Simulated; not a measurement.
NMR crystallography of Li2O with Rb replacing Li: given against relaxed positions

Start: a supercell of Li2O (antifluorite type, Fm-3m) built from a computed structure from the Materials Project (it need not be an observed phase), with all atoms left at the host's positions.

Space group F-43m (No. 216); a = 9.3074 Å.

| site | Wyckoff | site symmetry | x | y | z |
| --- | --- | --- | --- | --- | --- |
| Rb | 4d | -43m | 0.7500 | 0.7500 | 0.7500 |
| Li2 | 24f | 2.mm | 0.0000 | 0.7500 | 0.0000 |
| Li8 | 4c | -43m | 0.2500 | 0.2500 | 0.2500 |
| Li9 | 4a | -43m | 0.5000 | 0.0000 | 0.5000 |
| Li10 | 24g | 2.mm | 0.7500 | 0.0000 | 0.7500 |
| Li16 | 4b | -43m | 0.0000 | 0.5000 | 0.0000 |
| O17 | 16e | .3m | 0.3750 | 0.1250 | 0.3750 |
| O20 | 16e | .3m | 0.8750 | 0.8750 | 0.6250 |

One atom of each set is listed; the run and its k-mesh use a cell of 24 atoms with edges of 6.58, 6.58, 6.58 Å.

Method: Kohn–Sham DFT, PBE, plane waves and PAW, scalar-relativistic, 420 eV cutoff, Γ-centred 4×4×4 k-points, Fermi–Dirac smearing 0.01 eV.

The largest force at the start is 7.6 eV/Å. Relaxing the ions at fixed cell moves them by 0.264 Å at most (atom 24, O) and 0.135 Å rms. End positions:

Rb (0.7500, 0.7500, 0.7500)
Li2 (0.0000, 0.7398, 0.0000)
Li8 (0.2500, 0.2500, 0.2500)
Li9 (0.5000, 0.0000, 0.5000)
Li10 (0.7500, 0.0141, 0.7500)
Li16 (0.0000, 0.5000, 0.0000)
O17 (0.3740, 0.1260, 0.3740)
O20 (0.8914, 0.8914, 0.6086)

| site | moved (Å) | first shell before | first shell after | V_zz before (10²¹ V/m²) | η before |
| --- | --- | --- | --- | --- | --- |
| Rb | 0.000 | 4 O at 2.02 Å | 4 O at 2.28 Å | 0.00 | – |
| Li2 | 0.095 | 4 O at 2.02 Å | 4 O at 1.88–2.08 Å; also 1 Li at 2.23 Å | -0.048 | 0.47 |
| Li10 | 0.131 | 4 O at 2.02 Å | 4 O at 1.94–2.18 Å; also 5 Li at 2.20–2.33 Å | 0.11 | 0.35 |
| O17 | 0.016 | 8 Li at 2.02 Å | 8 Li at 1.94–2.08 Å | 0.011 | 0.00 |
| O20 | 0.264 | 1 Rb at 2.02 Å, 7 Li at 2.02 Å | 7 Li at 1.75–2.18 Å, 1 Rb at 2.28 Å | -4.51 | 0.00 |

(1) How do the gradients change?

Answers

(1) 

```
site  V_zz after  η after  change of V_zz
  Rb        0.00        –            0.00
 Li2        0.15     0.50               –
Li10       -0.18     1.00               –
 O17        0.35     0.00           +0.33
 O20       -5.93     0.00           -1.42
```

The largest change of V_zz along a kept axis is on O20, from -4.51 to -5.93. In per cent, |V_zz| changes by +31 on O (all sites that start above 0.5). On Li10, Li2 the largest principal value lies along another axis in the second run, so the two V_zz can't be compared directly. Other sites without a gradient aren't listed.

The defect repeats with the cell of 24 atoms, so it feels its images: sites between two images don't show the values beside a lone defect, and zeros or small values of η there can come from the images' arrangement. Without spin–orbit coupling (the program notes it for Rb) the gradients can shift by some per cent, and by up to a factor of two, as the program warns. With these PAW files V_zz is typically within 2 to 3 % of all-electron values, but misses above 10 % occur on Li.
Before: The cell keeps the host's lattice, where the PBE pressure is 19 GPa. The neighbours have not yet relaxed around the defect (largest force 7.6 eV/Å), so the values at and beside it are those of a strained start, not of the defect in a real crystal.
After: The relaxation keeps the site symmetry -43m of the start, so the impurity can't leave its site; a start off the site could end lower. The cell keeps the host's lattice, where the PBE pressure is 13 GPa.

Run times: of two timed runs behind this (inputs of 24 atoms), the shorter took 13 s of wall time and the longer 49 s, on one thread of Arm Neoverse V2. Launch command: `dft run input.yaml --threads 1 --pin off --max-ram 2560MiB --backend cpu --events-out ev --progress --plain --runs-dir out`. The machines were shared, and the program was a development build.
